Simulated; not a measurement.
# LaNbO4: frames of a relaxation, charge +1, started evenly, atoms relaxed within the symmetry

Computed with a plane-wave PAW code (scalar-relativistic, PAW set soft_2): PBE+U (O 7 eV), collinear spin, 420 eV cutoff, k-mesh 2×2×2.

Positions in Å and forces in eV/Å; free energies count from the last frame, uniform background for the charge.

```
24
Lattice="-0.277 -5.825 -3.992 -0.277 5.825 -3.992 7.430 0.000 0.016" Properties=species:S:1:pos:R:3:forces:R:3 pbc="T T T" step=1 dE=0.078eV
La    4.298    4.299   -4.980    0.000    0.288    0.000
La    0.583   -1.527   -4.988    0.000    0.288    0.000
La    6.294    1.527   -2.980    0.000   -0.288    0.000
La    2.579   -4.299   -2.988    0.000   -0.288    0.000
Nb    4.298   -1.189   -4.980    0.000    0.555    0.000
Nb    0.860   -1.189   -0.996    0.000    0.555    0.000
Nb    6.017    1.189   -6.972    0.000   -0.555    0.000
Nb    2.579    1.189   -2.988    0.000   -0.555    0.000
O     5.702   -2.354   -5.341    0.053   -0.179    0.038
O     1.986    3.471   -5.349    0.053   -0.179    0.038
O     2.894   -2.354   -4.619   -0.053   -0.179   -0.038
O     6.610    3.471   -4.610   -0.053   -0.179   -0.038
O     4.890   -3.471   -2.619   -0.053    0.179   -0.038
O     1.175    2.354   -2.627   -0.053    0.179   -0.038
O     0.267   -3.471   -3.357    0.053    0.179    0.038
O     3.982    2.354   -3.349    0.053    0.179    0.038
O     4.543   -0.380   -3.257   -0.083    0.035   -0.085
O     0.551   -0.380   -7.257   -0.083    0.035   -0.085
O     0.615   -0.380   -2.719    0.083    0.035    0.085
O     4.053   -0.380   -6.702    0.083    0.035    0.085
O     6.326    0.380   -0.710    0.083   -0.035    0.085
O     2.334    0.380   -4.710    0.083   -0.035    0.085
O     2.824    0.380   -1.265   -0.083   -0.035   -0.085
O     6.262    0.380   -5.249   -0.083   -0.035   -0.085
```

```
24
Lattice="-0.277 -5.825 -3.992 -0.277 5.825 -3.992 7.430 0.000 0.016" Properties=species:S:1:pos:R:3:forces:R:3 pbc="T T T" step=3 dE=0.025eV
La    4.298    4.316   -4.980    0.000   -0.048    0.000
La    0.583   -1.510   -4.988    0.000   -0.048    0.000
La    6.294    1.510   -2.980    0.000    0.048    0.000
La    2.579   -4.316   -2.988    0.000    0.048    0.000
Nb    4.298   -1.167   -4.980    0.000    0.120    0.000
Nb    0.860   -1.167   -0.996    0.000    0.120    0.000
Nb    6.017    1.167   -6.972    0.000   -0.120    0.000
Nb    2.579    1.167   -2.988    0.000   -0.120    0.000
O     5.692   -2.360   -5.320    0.068   -0.055   -0.041
O     1.977    3.466   -5.328    0.068   -0.055   -0.041
O     2.904   -2.360   -4.640   -0.068   -0.055    0.041
O     6.619    3.466   -4.632   -0.068   -0.055    0.041
O     4.900   -3.466   -2.640   -0.068    0.055    0.041
O     1.184    2.360   -2.648   -0.068    0.055    0.041
O     0.258   -3.466   -3.336    0.068    0.055   -0.041
O     3.973    2.360   -3.328    0.068    0.055   -0.041
O     4.529   -0.362   -3.254   -0.077    0.034    0.030
O     0.537   -0.362   -7.254   -0.077    0.034    0.030
O     0.629   -0.362   -2.722    0.077    0.034   -0.030
O     4.067   -0.362   -6.706    0.077    0.034   -0.030
O     6.340    0.362   -0.714    0.077   -0.034   -0.030
O     2.348    0.362   -4.714    0.077   -0.034   -0.030
O     2.809    0.362   -1.262   -0.077   -0.034    0.030
O     6.248    0.362   -5.246   -0.077   -0.034    0.030
```

```
24
Lattice="-0.277 -5.825 -3.992 -0.277 5.825 -3.992 7.430 0.000 0.016" Properties=species:S:1:pos:R:3:forces:R:3 pbc="T T T" step=8 dE=0.000eV
La    4.298    4.298   -4.980    0.000   -0.006    0.000
La    0.583   -1.527   -4.988    0.000   -0.006    0.000
La    6.294    1.527   -2.980    0.000    0.006    0.000
La    2.579   -4.298   -2.988    0.000    0.006    0.000
Nb    4.298   -1.131   -4.980    0.000    0.006    0.000
Nb    0.860   -1.131   -0.996    0.000    0.006    0.000
Nb    6.017    1.131   -6.972    0.000   -0.006    0.000
Nb    2.579    1.131   -2.988    0.000   -0.006    0.000
O     5.682   -2.347   -5.321    0.003   -0.004   -0.007
O     1.967    3.478   -5.329    0.003   -0.004   -0.007
O     2.914   -2.347   -4.639   -0.003   -0.004    0.007
O     6.629    3.478   -4.631   -0.003   -0.004    0.007
O     4.909   -3.478   -2.639   -0.003    0.004    0.007
O     1.194    2.347   -2.647   -0.003    0.004    0.007
O     0.248   -3.478   -3.337    0.003    0.004   -0.007
O     3.963    2.347   -3.329    0.003    0.004   -0.007
O     4.484   -0.348   -3.226   -0.001    0.001   -0.005
O     0.493   -0.348   -7.226   -0.001    0.001   -0.005
O     0.673   -0.348   -2.750    0.001    0.001    0.005
O     4.112   -0.348   -6.734    0.001    0.001    0.005
O     6.384    0.348   -0.742    0.001   -0.001    0.005
O     2.392    0.348   -4.742    0.001   -0.001    0.005
O     2.765    0.348   -1.234   -0.001   -0.001   -0.005
O     6.204    0.348   -5.218   -0.001   -0.001   -0.005
```

Caveats: bands were filled unevenly over the k points at some point of the run.

Cost: 6 timed runs behind this took 5.6 s to 3.2 min of wall time each (median 31 s), on 8 threads of Arm Neoverse V1. For example: PBE+U single point (24 atoms), 5.6 s; PBE+U cell relaxation (2 runs, 12 atoms), 28 to 33 s each; PBE+U relaxation (24 atoms), 79 s; PBE phonon run, 3.2 min. Launch command: `dft run input.yaml --threads 8 --pin off --max-ram 14336MiB --backend cpu --events-out ev --progress --plain --runs-dir out`. This isn't a like-for-like benchmark. The hosts were shared, so the times are rough. The program was a development build.
